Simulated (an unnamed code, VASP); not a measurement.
# SrTe: VASP beside the unnamed code

```xyz
2
Lattice="0.0000 3.3727 3.3223 3.3727 0.0000 3.3223 3.3727 3.3727 0.0000" Properties=species:S:1:pos:R:3 pbc="T T T"
Sr    0.0000    0.0000    0.0000
Te    3.3727    3.3727    3.3223
```

Change from the starting cell: z stretched by -1 % at fixed volume, crystal datasets.

Alike in both runs: task electric field gradients; functional PBE; k mesh 7 × 7 × 7; occupations fermi-dirac, width 0.01 eV; no spin polarisation.

|  | VASP | unnamed code |
| --- | --- | --- |
| version | VASP 6.6.1 | unnamed code |
| potentials or method | VASP PAW PBE potentials, release 64 (Sr_sv, Te), cutoff 520 eV | all-electron PAW with datasets made for the crystal, scalar-relativistic |

The unnamed code gave:

| Quantity | Value |
| --- | --- |
| gap on the k mesh at the Fermi level (eV) | 1.82 |
| pressure (GPa) | 0.1 |
| largest component of the traceless stress (GPa) | 0.67 |
| Vzz of the field gradient on the site that differs most (V/Å²) | -13.8 |

**Question.** Estimate VASP's values.

**Answer.** gap on the k mesh at the Fermi level (eV): 1.79; pressure (GPa): 0.2; largest component of the traceless stress (GPa): 0.68; Vzz of the field gradient on the site that differs most (V/Å²): -14.1.

The unnamed code ran all-electron here, so the differences hold the error of VASP's frozen core and of both bases. The unnamed code warned: «gradients_without_spin_orbit».

Caveats: spin-orbit coupling is left out, which moves the levels of the heavy elements; an odd mesh through Γ misses points on the zone boundary, where band edges often lie.

Time and hardware:

- unnamed code: 7 s of wall time on 1 thread (processor not recorded), started by `dft run input.yaml --threads 1 --pin off --max-ram 2048MiB --backend cpu --events-out ev --progress --plain --runs-dir out`.

Each time is that of a single run on a shared host, so it is rough. A time includes anything else that the run computed. The unnamed code was a development build.
